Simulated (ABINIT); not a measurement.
Input of an ABINIT 10.8.3 (patched build) run:

The input run.abi:

```
# Pseudopotentials
pp_dirpath "./"
pseudos "Sn.upf, S.upf"

# Structure
acell 3.639 3.639 5.868 Angstrom
rprim
     1.0000000000     0.0000000000     0.0000000000
    -0.5000000000     0.8660254038     0.0000000000
     0.0000000000     0.0000000000     1.0000000000
ntypat 2
znucl 50 16
natom 3
typat 1 2 2
chkprim 0
chksymtnons 0
tolsym 1.0e-6
xred
            0.0            0.0            0.0
            2/3            1/3            3/4
            1/3            2/3            1/4

# Plane-wave basis
ecut 979.609905 eV
ecutsm 0.5

# k points
kptopt 1
ngkpt 6 6 4
nshiftk 1
shiftk 0.0 0.0 0.0

# Exchange and correlation
ixc -116133

# Bands and occupations
nband 17
occopt 3
tsmear 0.05 eV

# SCF cycle
nstep 80
tolvrs 1.0e-12

# Output
iomode 3
prteig 0
prtebands 0
prtwf 0
prtden 0

# Relaxation
ionmov 2
optcell 2
ntime 50
tolmxf 2.0e-5
dilatmx 1.08
```

Potentials or basis: PseudoDojo NC SR PBEsol v0.4.1 standard.

The run is started by

```sh
$ mpirun --bind-to none -np 4 abinit run.abi > log 2>&1
```

What does it give for the band gap on the k mesh?

1.47 eV, indirect (least direct gap 1.80 eV).

Predict the space group after relaxing (to 0.05 Å).

P-3m1 (No. 164).

Predict the relaxed cell.

a = 3.658 Å, b = 3.658 Å, c = 6.055 Å, α = 90.00°, β = 90.00°, γ = 120.00°.

Predict the relaxed volume.

23.38 Å³/atom.

Step by step:
```
step  energy change (eV)  largest force (eV/Å)  pressure (GPa)  volume (Å³)
   1              0.0000                0.1343            1.49        67.30
   2             -0.0027                0.0735            1.03        67.60
   3             -0.0051                0.0489            0.10        68.28
   4             -0.0052                0.0508            0.06        68.33
   5             -0.0056                0.0417           -0.10        68.65
   6             -0.0058                0.0220           -0.09        68.78
   7             -0.0059                0.0013           -0.02        68.86
   8             -0.0060                0.0190            0.05        68.92
   9             -0.0063                0.0421            0.17        69.08
  10             -0.0068                0.0556            0.25        69.39
  11             -0.0072                0.0436            0.22        69.82
  12             -0.0074                0.0148            0.09        70.13
  13             -0.0074                0.0018            0.01        70.17
  14             -0.0074                0.0001            0.00        70.15
```

Caveat: spin-orbit coupling is left out, which moves the levels of the heavy elements; this functional lacks dispersion, which binds the layers, so the pressure and a relaxed spacing across them are unreliable. A k mesh can miss the band edges.

Time and hardware: the PBEsol cell relaxation behind this (3 atoms in its input) took 5 min of wall time on 4 MPI ranks of Arm Neoverse V2. The host was shared with other jobs.
